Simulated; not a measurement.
The geometry is COD entry 1537801, unchecked; take it as a test cell.

Input and log of a run on HgPd: DFT, PBE, all-electron LAPW, scalar-relativistic.

```yaml
crystal:
  lattice:
    - [3.0299525574, 0.0, 0.0]
    - [0.0, 3.0299525574, 0.0]
    - [0.0, 0.0, 3.692]
  atoms:
    - { symbol: Hg, position: [0.0, 0.0, 0.0] }
    - { symbol: Pd, position: [0.5, 0.5, 0.5] }
kpoints:
  mp_grid: { grid: [12, 12, 10] }
  band_path:
    path:
      - [0.0, 0.0, 0.0]
      - [0.0, 0.5, 0.0]
      - [0.5, 0.5, 0.0]
      - [0.0, 0.0, 0.0]
      - [0.0, 0.0, 0.5]
      - [0.0, 0.5, 0.5]
      - [0.5, 0.5, 0.5]
      - [0.0, 0.0, 0.5]
      - [0.0, 0.5, 0.0]
    npoints: 8
scf:
  occupations: { method: fermi_dirac, width: 0.05 }
hamiltonian:
  xc: pbe
  pseudopotentials: { kind: all_electron, lapw: { basis_error: 0.0005 } }
output:
  forces: true
  stress: true
  eigenvalues: true
  populations: true
  dos: { projected: true, de: 0.2, e_range: [-14, 8] }
```

What the program printed:

```
Hg: projections on atomic orbitals take those of the free atom 1s2 2s2 2p6 3s2 3p6 3d10 4s2 4p6 4d10 4f14 5s2 5p6 5d10 6s2, of charge +0.00 (hamiltonian.pseudopotentials.projection_atoms)
Pd: projections on atomic orbitals take those of the free atom 1s2 2s2 2p6 3s2 3p6 3d10 4s2 4p6 4d10, of charge +0.00 (hamiltonian.pseudopotentials.projection_atoms)
LAPW: plane waves up to 8.485 Å⁻¹, error target 5.0e-4 eV per atom; small_component_spin mean_spin; Pd in spheres of 1.402 Å, 28 of its electrons in bands, Dirac shells []; Hg in spheres of 1.426 Å, 44 of its electrons in bands, Dirac shells []
Engine: dft
Pseudopotentials: kind: all_electron
Pseudopotential: Hg, LAPW, valence charge 44, Koelling and Harmon's equation, gaussian nucleus
Pseudopotential: Pd, LAPW, valence charge 28, Koelling and Harmon's equation, gaussian nucleus
Functional definition: PBE
  parameter kappa = 0.804
  parameter beta = 0.06672455060314922
  exchange = pbe_x(kappa = kappa, mu = beta*pi^2/3)
  correlation = pbe_c(beta = beta)
Crystal: 2 atoms, lattice volume = 33.895 Å³
Basis set: ecut = 274.280648886803 eV, 353 PW (Γ), exchange–correlation at level 2
Bands: 44, of which v1, the nominal top of the filled ones, is band 36 counted from 1 (35 counted from 0)
Symmetry: 16 space group operations
Space group: P4/mmm (ITA 123), of the structure as read, at distance tolerance 3.2e-5 Å
k-points: 168 of 1440
Non-local potential: Hg, projectors of the file, none
Non-local potential: Pd, projectors of the file, none
Initial density: superposition of atomic densities (chi_scale 0.1, normalization cell, long waves kept (reshape's long-wave potential 0.00 eV rms))
Initial wavefunctions: plane waves of lowest kinetic energy (no species holds an atomic orbital)
Functional: x = pbe(κ = 0.804, μ = 0.2195149727645171), c = pbe(β = 0.06672455060314922)
iter 1 solved again at ethr=8.18e-4 eV; its pass at ethr=1.00e-1 eV (dr2=5.89e-1 eV) is discarded
SCF iter   1: F=—  HF=-671137.757724 eV  |F-HF|=—  |Δ(HF+E_count)|=         —  Δρ=4.07e-2  dr2=5.90e-1  ethr=8.18e-4  ⟨swp⟩=2.5  Hψ=43314  notcnv=0
preconditioner: auto → Kerker (q_TF=auto, 3.093 Å⁻¹)  [metal: Δε(μ)=0.092 eV  Ē_g=15.173 eV  σ=0.050 eV  W_gap=0.43  n_scr=18 (ndim 8)  ℏωp=29.9 eV  f_vac=0.028  D(μ)=0.33/eV (n_scr^D=0)]
SCF iter   2: F=—  HF=-671137.470547 eV  |F-HF|=—  |Δ(HF+E_count)|=   2.87e-1  Δρ=2.34e-2  dr2=3.80e-1  ethr=8.18e-4  ⟨swp⟩=3.0  Hψ=21442  notcnv=0
iter 3 solved again at ethr=5.07e-5 eV; its pass at ethr=5.28e-4 eV (dr2=3.65e-2 eV) is discarded
SCF iter   3: F=—  HF=-671136.846879 eV  |F-HF|=—  |Δ(HF+E_count)|=   6.24e-1  Δρ=1.08e-2  dr2=3.65e-2  ethr=5.07e-5  ⟨swp⟩=2.0  Hψ=36622  notcnv=0
SCF iter   4: F=—  HF=-671136.839776 eV  |F-HF|=—  |Δ(HF+E_count)|=   7.10e-3  Δρ=6.14e-3  dr2=1.59e-2  ethr=5.07e-5  ⟨swp⟩=2.0  Hψ=20916  notcnv=0
SCF iter   5: F=—  HF=-671136.838421 eV  |F-HF|=—  |Δ(HF+E_count)|=   1.36e-3  Δρ=3.17e-3  dr2=4.91e-3  ethr=2.21e-5  ⟨swp⟩=2.0  Hψ=20529  notcnv=0
SCF iter   6: F=—  HF=-671136.838814 eV  |F-HF|=—  |Δ(HF+E_count)|=   3.94e-4  Δρ=1.08e-3  dr2=5.62e-4  ethr=6.81e-6  ⟨swp⟩=2.0  Hψ=21168  notcnv=0
SCF iter   7: F=—  HF=-671136.838776 eV  |F-HF|=—  |Δ(HF+E_count)|=   3.87e-5  Δρ=3.28e-4  dr2=4.06e-5  ethr=7.81e-7  ⟨swp⟩=2.0  Hψ=21209  notcnv=0
SCF iter   8: F=—  HF=-671136.838781 eV  |F-HF|=—  |Δ(HF+E_count)|=   4.83e-6  Δρ=1.61e-4  dr2=1.41e-5  ethr=5.64e-8  ⟨swp⟩=2.0  Hψ=21206  notcnv=0
SCF iter   9: F=—  HF=-671136.838777 eV  |F-HF|=—  |Δ(HF+E_count)|=   3.44e-6  Δρ=4.53e-5  dr2=1.04e-6  ethr=1.96e-8  ⟨swp⟩=2.0  Hψ=21205  notcnv=0
SCF iter  10: F=—  HF=-671136.838777 eV  |F-HF|=—  |Δ(HF+E_count)|=   1.02e-8  Δρ=2.28e-5  dr2=3.90e-7  ethr=1.45e-9  ⟨swp⟩=2.0  Hψ=21210  notcnv=0
SCF iter  11: F=-671136.838777 eV  HF=-671136.838777 eV  |F-HF|=7.66e-8  |Δ(HF+E_count)|=   9.71e-8  Δρ=8.08e-6  dr2=4.53e-8  ethr=5.42e-10  ⟨swp⟩=2.0  Hψ=21205  notcnv=0
SCF 1 converged in 11 iterations: F = -671136.838777 eV  dr2 = 4.53e-8
NSCF: frozen V_eff on 65 k-points
SCF converged after 11 iterations
Free energy (F): -671136.838777 eV
Harris-Foulkes:  -671136.838777 eV  (|F-HF|=7.66e-8)
Internal energy: -671136.835433 eV  (E = F + TS)
E sigma→0 (E₀):  -671136.837105 eV
Entropy (-TS):   -0.003344 eV (-1.672 meV/atom)
Fermi energy:    22.728317 eV
--- Per-component energies (eV) ---
  E_band       = -7561.402301
  E_kinetic    = 754030.451281
  E_xc         = -14060.595976
  E_electrostatic = -1411106.690738  (all electrons and nuclei)
  E_smearing   = -0.003344  (= −TS)
  E_closure    = 0.000000  (closes the sum)
  E_atoms      = -671132.634495  (free atoms, spherical and without spin; not in F)
  Σ components = -671136.838777   (vs F -671136.838777, Δ=0.00e0)
  Basis errors (estimates in eV, not in F): energy 1.3e-4 per atom: plane waves 1.1e-4 (5.8e-5 summed), levels above the bands 4.0e-139, relativity 1.8e-8, radial functions 2.0e-5, core shells 3.0e-8; eigenvalues (radial functions only) 1.8e-5; not estimated: angular momenta, meshes, grids; target (lapw.basis_error) 5.0e-4; muffin-tin radii Pd 1.402 Å, Hg 1.426 Å
--- Forces (eV/Å), atoms counted from 1 ---
  atom   1  Hg    -0.00000000    -0.00000000     0.00000000
  atom   2  Pd    -0.00000000    -0.00000000     0.00000000
  max |Σ_I F_I| component: 7.89e-30 eV/Å
--- Stress (GPa, compression-positive) ---
        8.020758       0.000000       0.000000
        0.000000       8.020758       0.000000
        0.000000       0.000000       8.445678
  P = ⅓ Tr σ = 8.1624 GPa (81.624 kbar)
--- Band table (eV; the first three rows and the last of 168) ---
  k-point 0: bands = ["-322.7988", "-322.7936", "-322.7928", "-322.7928", "-322.7789", "-301.7363", "-301.7363", "-301.7320", "-301.7182", "-301.7064", "-92.5433", "-70.4972", "-70.4953", "-70.4953", "-70.4937", "-70.4850", "-70.4850", "-70.4800", "-61.5411", "-40.9784", "-40.9784", "-40.9725", "-27.3248", "-27.2526", "-27.2526", "12.9606", "14.0841", "14.3776", "15.6648", "15.6648", "16.1475", "19.3165", "19.9300", "21.1500", "21.1500", "21.2801", "25.3997", "30.7640", "30.7640", "31.2322", "37.6019", "37.6333", "38.9914", "40.3706"]
  k-point 1: bands = ["-322.7988", "-322.7936", "-322.7928", "-322.7928", "-322.7789", "-301.7363", "-301.7363", "-301.7320", "-301.7182", "-301.7064", "-92.5433", "-70.4972", "-70.4953", "-70.4953", "-70.4937", "-70.4850", "-70.4850", "-70.4800", "-61.5411", "-40.9784", "-40.9784", "-40.9727", "-27.3256", "-27.2526", "-27.2526", "13.0703", "14.1046", "14.4522", "15.6750", "15.6750", "16.1562", "19.2741", "19.8827", "21.0562", "21.0562", "21.2627", "24.5876", "31.0439", "31.0439", "32.2600", "37.5158", "37.6721", "38.9616", "40.3630"]
  k-point 2: bands = ["-322.7988", "-322.7936", "-322.7928", "-322.7928", "-322.7789", "-301.7363", "-301.7363", "-301.7320", "-301.7182", "-301.7064", "-92.5433", "-70.4972", "-70.4953", "-70.4953", "-70.4937", "-70.4850", "-70.4850", "-70.4800", "-61.5411", "-40.9783", "-40.9783", "-40.9732", "-27.3278", "-27.2526", "-27.2526", "13.3648", "14.1594", "14.6931", "15.7025", "15.7025", "16.1791", "19.1621", "19.7034", "20.8218", "20.8218", "21.2172", "23.0476", "31.8331", "31.8331", "34.4830", "37.2999", "37.7812", "38.8750", "40.1820"]
  k-point 167: bands = ["-322.7988", "-322.7936", "-322.7928", "-322.7928", "-322.7789", "-301.7363", "-301.7363", "-301.7320", "-301.7182", "-301.7064", "-92.5410", "-70.4972", "-70.4953", "-70.4953", "-70.4936", "-70.4850", "-70.4850", "-70.4800", "-61.5314", "-41.0175", "-41.0175", "-40.9680", "-27.3224", "-27.3224", "-27.3189", "14.4122", "14.8622", "14.8622", "16.2669", "16.8972", "18.3182", "18.5957", "18.5957", "20.9837", "21.8249", "24.2854", "28.1402", "28.1402", "29.1392", "29.1392", "29.6185", "30.1552", "30.2585", "46.0618"]
--- Löwdin populations: 2 sites ---
  site symbol       q [e]
     0     Hg     79.5358
     1     Pd     45.6132
  spilling = 0.006754 (of n_electrons = 126.000000)
```

Spin polarisation is left out, and whether a magnetic state lies lower isn't shown here.

Run time: the run behind this (2 atoms in its input) took 90 s of wall time on one thread (processor not recorded). The program was a development build.
